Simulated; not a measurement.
Runs of the program on LaN. The structure is tetragonal, space group P4/nmm (No. 129). The conventional cell has a = 4.458 Å, b = 4.458 Å, c = 3.756 Å, α = 90.00°, β = 90.00°, γ = 90.00°. La (site symmetry 4mm) has 4 N at 2.44 Å as nearest neighbours. N (site symmetry -4m2) is surrounded by 4 La at 2.44 Å. The cell comes from a database or a generator and needn't be the stable form of this composition.

| task | level | U | cell | k mesh | cutoff (eV) | hubbard projectors | double counting | points for each segment of the path | gap on the mesh (eV) | pressure (GPa) | V0 of scaled cells (Å³/atom) | B0 (GPa) | largest force (eV/Å) |
| --- | --- | --- | --- | --- | --- | --- | --- | --- | --- | --- | --- | --- | --- |
| projected density of states | PBEsol+U | La f U = 4 eV | as given | 6 × 6 × 7 | 420 | ortho-atomic (the default) | fll (the default) | - | 1.39 | -1.9 | - | - | 0.10 |
| band structure | LDA | - | as given | 6 × 6 × 7 | 420 | - | - | 14 | (c) | -6.7 | - | - | 0.24 |
| projected density of states | PBEsol+U | La f U = 3 eV | as given | 6 × 6 × 7 | 420 | ortho-atomic (the default) | fll (the default) | - | 1.44 | -2.5 | - | - | 0.12 |
| relaxation of cell and atoms | PBE0 | - | relaxed | 4 × 4 × 4 | 420 | - | - | - | 3.10 | - | - | - | - |
| projected density of states | PBEsol+U | La f U = 8 eV | as given | 6 × 6 × 7 | 420 | ortho-atomic (the default) | fll (the default) | - | 1.25 | 0.1 | - | - | - |
| equation of state | PBEsol | - | as given | 6 × 6 × 7 | 420 | - | - | - | - | - | 17.97 | (b) | - |
| equation of state | r2SCAN | - | as given | 6 × 6 × 7 | 500 | - | - | - | - | - | (d) | 116 | - |
| projected density of states | PBEsol+U | La f U = 6 eV | as given | 6 × 6 × 7 | 420 | ortho-atomic (the default) | fll (the default) | - | (a) | -0.8 | - | - | 0.05 |

Alike in all rows: potentials or basis built-in PAW; no spin polarisation; smearing fermi-dirac 0.05 eV.

Problem. Fill in the values left out.

Solution. (a) 1.31; (b) 118; (c) 1.63; (d) 18.51.

Caveats: the PAW data sets come from PBE, with cores solved anew for the run's functional, which leaves a small shift of forces and pressure; the magnetic or orbital state may not be the lowest (some runs); spin-orbit coupling is left out, which moves the levels of the heavy elements (some runs); odd divisions of the mesh miss points on the zone boundary, where band edges often lie, so the gap on the mesh can be too wide (some runs); the density of states is complete only up to the lowest level of the last band computed (some runs); the cell was scaled at fixed shape and fractional positions, which overstates the stiffness of a crystal with free parameters, most of all of layers and chains (some runs); the plane-wave basis is chosen anew once the cell has moved, so the energies of steps on either side of that aren't comparable (some runs).

A k mesh can miss the band edges, and the runs leave out spin-orbit coupling on La.

Not every run made on this cell is shown here.

Timing: 8 timed runs behind this (inputs of 4 atoms) took 16 s to 1.9 min of wall time each (median 28 s), on 1 to 2 threads of various AMD EPYC, Arm Neoverse and Intel Xeon processors, plus one NVIDIA H100 GPU for one of the runs. Among them: LDA band structure, 16 s on one thread; PBEsol equation of state, 22 s on one thread; r2SCAN equation of state, 54 s on 2 threads; PBE0 cell relaxation, 1.9 min on one NVIDIA H100 GPU, with 2 threads. Each time covers all that its run computed. The hosts were shared, and the program was a development build.
